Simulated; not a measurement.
Debugging a supercell folding check of Al, space group P6_3/mmc (Python API).

The cells in order, each with its output:

In [1]:
```python
import dft as az
from ase import Atoms
from tabulate import tabulate
```

In [2]:
```python
atoms = Atoms(
    ["Al", "Al"],
    positions=[
        (2 / 3, 1 / 3, 0.75),
        (1 / 3, 2 / 3, 0.25),
    ],
    cell=[
        (2.812455, 0.0, 0.0),
        (-1.406228, 2.435658, 0.0),
        (0.0, 0.0, 4.86685),
    ],
    pbc=True,
)
xtal = az.Crystal.from_ase(atoms)
```

In [3]:
```python
xtal.resolved().tree()["lattice"]
```
Out [3]:
```text
((2.812455, 0.0, 0.0), (-1.406228, 2.435658, 0.0), (0.0, 0.0, 4.86685))
```

In [4]:
```python
# the mesh shrinks as the cell grows, so that all cells sample the same points
mesh = (8, 8, 4)
rows = []
for repeats in [(1, 1, 1), (1, 2, 1), (2, 2, 1)]:
    calculation = (
        xtal.supercell(*repeats).calculation().scf(max_iterations=50)
        .functional("pbesol")
        .pseudopotentials("paw")
        .basis(420)
        .occupations("fermi_dirac")
        .kpoints(*(k // n for k, n in zip(mesh, repeats)))
    )
    rep = calculation.run().report
    n = len(rep["lattice"]["sites"])
    rows.append((repeats, n, rep["free_energy_ev"] / n, rep["fermi_energy_ev"], rep["n_kpoints"], rep["n_symmetry_ops"]))
print(tabulate(rows, headers=["repeats", "atoms", "F/atom eV", "Fermi level eV", "k-points", "symmetry operations"], floatfmt=".4f", tablefmt="simple"))
```
```text
repeats      atoms    F/atom eV    Fermi level eV    k-points    symmetry operations
---------  -------  -----------  ----------------  ----------  ---------------------
(1, 1, 1)        2    -478.3280            6.7834         132                      2
(1, 2, 1)        4    -478.3280            6.7833          68                      4
(2, 2, 1)        8    -478.3280            6.7834          36                      8
```

The session ran to its end, but the result can't be trusted. Why?

The fault: fractional coordinates are given to ASE as Cartesian positions. The cap on steps that the faulty run carried goes too. The correction:

```diff
--- before
+++ after
@@
     ["Al", "Al"],
-    positions=[
+    scaled_positions=[
         (2 / 3, 1 / 3, 0.75),
@@
     calculation = (
-        xtal.supercell(*repeats).calculation().scf(max_iterations=50)
+        xtal.supercell(*repeats).calculation()
         .functional("pbesol")
```

The cells in order, each with its output:

(earlier cells as before)

```python
atoms = Atoms(
    ["Al", "Al"],
    scaled_positions=[
        (2 / 3, 1 / 3, 0.75),
        (1 / 3, 2 / 3, 0.25),
    ],
    cell=[
        (2.812455, 0.0, 0.0),
        (-1.406228, 2.435658, 0.0),
        (0.0, 0.0, 4.86685),
    ],
    pbc=True,
)
xtal = az.Crystal.from_ase(atoms)
```

```python
xtal.resolved().tree()["lattice"]
```

    ((2.812455, 0.0, 0.0), (-1.406228, 2.435658, 0.0), (0.0, 0.0, 4.86685))

```python
# the mesh shrinks as the cell grows, so that all cells sample the same points
mesh = (8, 8, 4)
rows = []
for repeats in [(1, 1, 1), (1, 2, 1), (2, 2, 1)]:
    calculation = (
        xtal.supercell(*repeats).calculation()
        .functional("pbesol")
        .pseudopotentials("paw")
        .basis(420)
        .occupations("fermi_dirac")
        .kpoints(*(k // n for k, n in zip(mesh, repeats)))
    )
    rep = calculation.run().report
    n = len(rep["lattice"]["sites"])
    rows.append((repeats, n, rep["free_energy_ev"] / n, rep["fermi_energy_ev"], rep["n_kpoints"], rep["n_symmetry_ops"]))
print(tabulate(rows, headers=["repeats", "atoms", "F/atom eV", "Fermi level eV", "k-points", "symmetry operations"], floatfmt=".4f", tablefmt="simple"))
```

    repeats      atoms    F/atom eV    Fermi level eV    k-points    symmetry operations
    ---------  -------  -----------  ----------------  ----------  ---------------------
    (1, 1, 1)        2    -524.4797            7.7182          30                     24
    (1, 2, 1)        4    -524.4797            7.7182          39                     16
    (2, 2, 1)        8    -524.4797            7.7182          12                     96

Total energies depend on the potentials; only differences at equal settings carry meaning. For a metal this k-point mesh is coarse: on a finer one energies can move by several to tens of meV an atom and pressures by half a GPa or more, differences at one mesh by less. This isn't the structure that Al takes at ambient conditions. The count of operations in a supercell holds its pure translations too, and an uneven repeat can lower the point group. Hardware and time: 3.7 s on 1 thread of Arm Neoverse V2 (shared host), peak memory 0.41 GiB.

(Lines on the test bed's own set-up are left out of the output.)
